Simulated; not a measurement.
## Fe on a Be site in BeSe

Theory: DFT PBEsol, scalar-relativistic, plane waves, PAW. Run with 420 eV cutoff, 2×2×2 k-mesh, shifted by half a step, Gaussian smearing of 0.01 eV, collinear spin.

Host crystal, relaxed:

```cif
data_structure
_symmetry_space_group_name_H-M 'P 1'
_symmetry_Int_Tables_number 1
_cell_length_a 3.6266
_cell_length_b 3.6266
_cell_length_c 3.6266
_cell_angle_alpha 60.000
_cell_angle_beta 60.000
_cell_angle_gamma 60.000
_cell_volume 33.73
loop_
_atom_site_label
_atom_site_type_symbol
_atom_site_fract_x
_atom_site_fract_y
_atom_site_fract_z
_atom_site_occupancy
Be1 Be 0.00000 0.00000 0.00000 1
Se1 Se 0.25000 0.25000 0.25000 1
```

Supercell of 32 atoms, rows in host cell vectors: -1 -1 -1; 3 -1 -1; -1 -1 3. Atoms relax at the host's cell, keeping the symmetry that the supercell leaves at the site. The cell is small, so energies carry finite-size errors of tenths of an eV. The host's Kohn–Sham gap is 2.47 eV. Atoms are taken from and returned to the elements' standard states. Charged cells are corrected for image charges with the computed static dielectric tensor (mean 7.7) and aligned with the host's potential at far atoms (alignment terms reach 0.42 eV; the program doubts the alignment in some charges, where it is up to 0.42 eV). No band-filling term is added, and the Fermi level counts from the host's valence band top.

Defect: Fe on a Be site at (0.000, 0.000, 0.000) of the host cell.

(1) What is the formation energy of the neutral defect?

(2) Does the neutral defect carry a moment, and how do its surroundings relax?

(3) Charges +1, 0, -1 were computed. Which is stable where in the gap?

Answers

(1) 2.32 eV.

(2) It changes the cell's moment by 4.00 μB. The nearest neighbours before are 4 Se at 2.22 Å; after relaxation the atoms near the site are 4 Se at 2.36 Å; the largest move is 0.14 Å.

(3) Among the charges computed the stable one is +1 at the valence band top, changing to 0 at 0.24 eV, changing to -1 at 1.77 eV. In charge 0 the cell has partly filled bands: a level of the defect may be part filled, the carrier may sit in the host's bands, or levels may cross between the k points, so transitions that involve it are doubtful. Levels between neighbouring charges: (+1/0) 0.24 eV, (0/-1) 1.77 eV.

Timing: 7 of the runs behind this needed 3.7 s to 1.7 min of wall time each (median 10 s), on 1 to 4 threads of Arm Neoverse V1 or Arm Neoverse V2 (where recorded). Of these: PBEsol single point, 10 s on 4 threads; PBEsol relaxation (3 runs), 84 s to 1.7 min each on 4 threads. Launch command of the longest: `dft run input.yaml --threads 4 --pin off --max-ram 6144MiB --backend cpu --events-out ev --progress --plain --runs-dir out`. The times give a sense of scale, and aren't a controlled comparison. Some machines were shared, and the program was a development build.
